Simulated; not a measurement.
# What a change of settings does to a run on AgCl

Structure from Materials Project entry mp-570687 (possibly hypothetical), not relaxed further.

First run: DFT, r2SCAN, all-electron LAPW, scalar-relativistic.

Command: `dft run input.yaml --threads 1 --pin off --max-ram 4096MiB --backend cpu --events-out ev --progress --plain --runs-dir out` The run took 100 s on 1 thread of Arm Neoverse V2 (shared host).

```yaml
crystal:
  lattice:
    - [3.926879, 0.0, 0.0]
    - [0.0, 4.003047, 0.0]
    - [-0.549155, 0.0, 5.572425]
  atoms:
    - { symbol: Ag, position: [0.184019, 0.25, 0.218081] }
    - { symbol: Ag, position: [0.815981, 0.75, 0.781919] }
    - { symbol: Cl, position: [0.707658, 0.75, 0.262564] }
    - { symbol: Cl, position: [0.292342, 0.25, 0.737436] }
kpoints:
  mp_grid: { grid: [8, 8, 6] }
  band_path:
    path:
      - [0.0, 0.0, 0.0]
      - [0.0, 0.5, 0.0]
      - [0.0, 0.5, 0.5]
      - [0.0, 0.0, 0.5]
      - [0.0, 0.0, 0.0]
      - [-0.5, 0.0, 0.5]
      - [-0.5, 0.5, 0.5]
      - [0.0, 0.5, 0.0]
      - [-0.5, 0.5, 0.0]
    npoints: 14
scf:
  occupations: { method: fermi_dirac, width: 0.03 }
hamiltonian:
  xc: r2scan
  pseudopotentials: { kind: all_electron, lapw: { basis_error: 0.0005 } }
output:
  forces: true
  stress: true
  eigenvalues: true
  populations: true
  dos: { projected: true, de: 0.2, e_range: [-14, 8] }
```

Result: converged; pressure -1.87 GPa; largest force 0.083 eV/Å; gap on the k mesh 1.40 eV; 9 SCF iterations.

A second input differs as follows:

```diff
@@ -24,5 +24,7 @@
     npoints: 14
 scf:
-  occupations: { method: fermi_dirac, width: 0.03 }
+  occupations: { method: fermi_dirac, width: 0.3 }
+  n_extra_bands: 0
+  max_iter: 100
 hamiltonian:
   xc: r2scan
@@ -33,4 +35,3 @@
   eigenvalues: true
   populations: true
-  dos: { projected: true, de: 0.2, e_range: [-14, 8] }
```

Task: What is wrong with it, and what does the program do?

Result: The fault is too few bands. The run refused before any iteration. The log ends:
```
Error: inconsistent input (scf.n_extra_bands, scf.occupations.method): n_bands = 34 leaves no empty band above the 34 bands per channel that the deck's 68 electrons occupy, and the occupations search for the Fermi level (a smearing at a finite width, or tetrahedra): a level found among occupied bands alone can fill a metal as an insulator; raise scf.n_extra_bands until at least 35 bands are solved (omitted, it auto-derives to 44) (see scf.n_extra_bands in the input reference)
```
